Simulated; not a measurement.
**Al8Ga7NiP16: course of a relaxation**

Method: DFT PBE, scalar-relativistic, plane waves, PAW. Settings: 420 eV cutoff, 2×2×2 k-mesh, shifted by half a step, Gaussian smearing of 0.01 eV, collinear spin.

What was changed: Ni on a Ga site (Wyckoff letter a), charge +1, atoms relaxed at the host's cell.

In a supercell of 32 atoms the defect feels its periodic images, and the cell reads as a metal on the mesh, so a level in the gap can't be told from a carrier in the bands.

Command:

```bash
dft run input.yaml --threads 4 --pin off --max-ram 10240MiB --backend cpu --events-out ev --progress --plain --runs-dir out
```

Input:

```yaml
crystal:
  lattice:
    - [0.0, -7.7921502857, 5.5019999343]
    - [0.0, 7.7921502857, 5.5019999343]
    - [-7.7921502857, 0.0, -5.5019999343]
  atoms:
    - { symbol: Al, position: [0.5000527177, 0.2481710054, 0.2514024126] }
    - { symbol: Al, position: [0.2520842051, 0.5035435056, 0.2512802546] }
    - { symbol: Al, position: [0.7481677755, -8.19381e-05, 0.2513251967] }
    - { symbol: Al, position: [1.0035686374, 0.7517386727, 0.2511644844] }
    - { symbol: Al, position: [0.7485342877, 0.4964336629, 0.7478764427] }
    - { symbol: Al, position: [0.9966556671, 0.2482060213, 0.7479369681] }
    - { symbol: Al, position: [0.5003936599, 0.7516700495, 0.7478431313] }
    - { symbol: Al, position: [0.2518435351, 6.34192e-05, 0.7478979129] }
    - { symbol: Ni, position: [0.5011281617, 0.0022370046, 0.4983363321], spin: 2.0 }
    - { symbol: Ga, position: [0.2515362855, 0.2483786149, 0.4994314694] }
    - { symbol: Ga, position: [0.7484890797, 0.7513243957, 0.4994597738] }
    - { symbol: Ga, position: [7.15182e-05, 0.4998531174, 0.4994561587] }
    - { symbol: Ga, position: [0.7486367676, 0.2484500066, 0.9964624933] }
    - { symbol: Ga, position: [0.0001983672, 4.1468e-05, 0.9995775852] }
    - { symbol: Ga, position: [0.5001390025, 0.4998489955, 0.9994753495] }
    - { symbol: Ga, position: [0.2518627514, 0.7517044526, 1.0027153242] }
    - { symbol: P, position: [0.2512832037, 0.0005499404, -0.0011294058] }
    - { symbol: P, position: [0.0015073466, 0.251995338, 0.0004334493] }
    - { symbol: P, position: [0.5007248214, 0.7510952648, -0.0011643569] }
    - { symbol: P, position: [0.7521078467, 0.5012617903, 0.000269442] }
    - { symbol: P, position: [0.5001152685, 0.2375115859, 0.4954412431] }
    - { symbol: P, position: [0.7395426793, 0.0006070668, 0.4995251748] }
    - { symbol: P, position: [0.2513611734, 0.5002013041, 0.4995454268] }
    - { symbol: P, position: [0.000319295, 0.7511137022, 0.4995240774] }
    - { symbol: P, position: [0.7489670646, 0.2488575647, 0.2486435865] }
    - { symbol: P, position: [0.4996161894, 0.4986043415, 0.2501281946] }
    - { symbol: P, position: [0.9986804646, 0.9993573236, 0.2500942107] }
    - { symbol: P, position: [0.2596245972, 0.7581339891, 0.2590172683] }
    - { symbol: P, position: [1.0001064615, 0.4998144668, 0.7505336406] }
    - { symbol: P, position: [0.2481501578, 0.2487743668, 0.7488318298] }
    - { symbol: P, position: [0.7490857548, 0.7479667444, 0.7489000398] }
    - { symbol: P, position: [0.5016332125, 1.0010146964, 0.7415924938] }
  host:
    lattice:
      - [3.8960751429, 0.0, 0.0]
      - [0.0, 3.8960751429, 0.0]
      - [0.0, 0.0, 5.5019999343]
    atoms:
      - { symbol: Al, position: [0.5, 0.5, 0.5] }
      - { symbol: Ga, position: [0.0, 0.0, 0.0] }
      - { symbol: P, position: [0.0, 0.5, 0.2511565554] }
      - { symbol: P, position: [0.5, 0.0, 0.7488434446] }
total_charge: 1
basis:
  ecutwfc: 420
  xc_grid: 2
kpoints:
  mp_grid: { grid: [2, 2, 2], shift: [0.5, 0.5, 0.5] }
hamiltonian:
  xc: pbe
scf:
  occupations: { method: gaussian, width: 0.01 }
output:
  forces: true
  stress: false
  eigenvalues: true
  populations: true
  charged_corrections:
    defect_position: [0.5, 0.0, 0.5]
    epsilon: [[11.5754, 0.0, 0.0], [0.0, 11.5754, 0.0], [0.0, 0.0, 11.6347]]
  write_density: true
  write_potential: true
  elf: true
  volumetric_format: npy
magnetization:
  spin_polarized: true
relax:
  adjacent_minimum: "off"
  f_tol: 0.025
  max_steps: 45
```

F is the free energy.

Steps:

```
step F − F(1) (eV) largest force component (eV/Å)
   1         0.0000                           0.434
   2        -0.0435                           0.248
   3        -0.0538                           0.036
   4        -0.0546                           0.005
```

Relaxed structure:

```cif
data_structure
_symmetry_space_group_name_H-M 'P 1'
_symmetry_Int_Tables_number 1
_cell_length_a 9.5388
_cell_length_b 9.5388
_cell_length_c 9.5388
_cell_angle_alpha 109.433
_cell_angle_beta 109.433
_cell_angle_gamma 109.549
_cell_volume 668.14
loop_
_atom_site_label
_atom_site_type_symbol
_atom_site_fract_x
_atom_site_fract_y
_atom_site_fract_z
_atom_site_occupancy
Al1 Al 0.49977 0.24766 0.24828 1
Al2 Al 0.25343 0.50396 0.25329 1
Al3 Al 0.74699 0.00063 0.25020 1
Al4 Al 0.00129 0.75225 0.25131 1
Al5 Al 0.75014 0.49601 0.74869 1
Al6 Al 0.99912 0.25074 0.75064 1
Al7 Al 0.50066 0.74921 0.74759 1
Al8 Al 0.25033 0.99930 0.74555 1
Ni1 Ni 0.50019 0.99993 0.49943 1
Ga1 Ga 0.24914 0.24622 0.49873 1
Ga2 Ga 0.74712 0.74960 0.50008 1
Ga3 Ga 0.00014 0.49990 0.49940 1
Ga4 Ga 0.75107 0.25016 0.99659 1
Ga5 Ga 0.00023 0.99998 0.99946 1
Ga6 Ga 0.50019 0.49995 0.99945 1
Ga7 Ga 0.25326 0.75367 0.00221 1
P1 P 0.25100 0.00054 0.99759 1
P2 P 0.00261 0.25258 0.00127 1
P3 P 0.50075 0.75106 0.99935 1
P4 P 0.75135 0.50056 0.99952 1
P5 P 0.49960 0.23630 0.49741 1
P6 P 0.73862 0.00143 0.50150 1
P7 P 0.25137 0.49959 0.49994 1
P8 P 0.99930 0.75059 0.49894 1
P9 P 0.74901 0.24930 0.24784 1
P10 P 0.49965 0.49931 0.24999 1
P11 P 0.99773 0.99933 0.24958 1
P12 P 0.26175 0.76359 0.26246 1
P13 P 0.00115 0.50039 0.75100 1
P14 P 0.24904 0.24887 0.74888 1
P15 P 0.74944 0.74736 0.74926 1
P16 P 0.50077 0.99847 0.73639 1
```

The run converged. The run took 3.1 min on 4 threads of Arm Neoverse V2, with other jobs on the host, peak memory 2.2 GiB.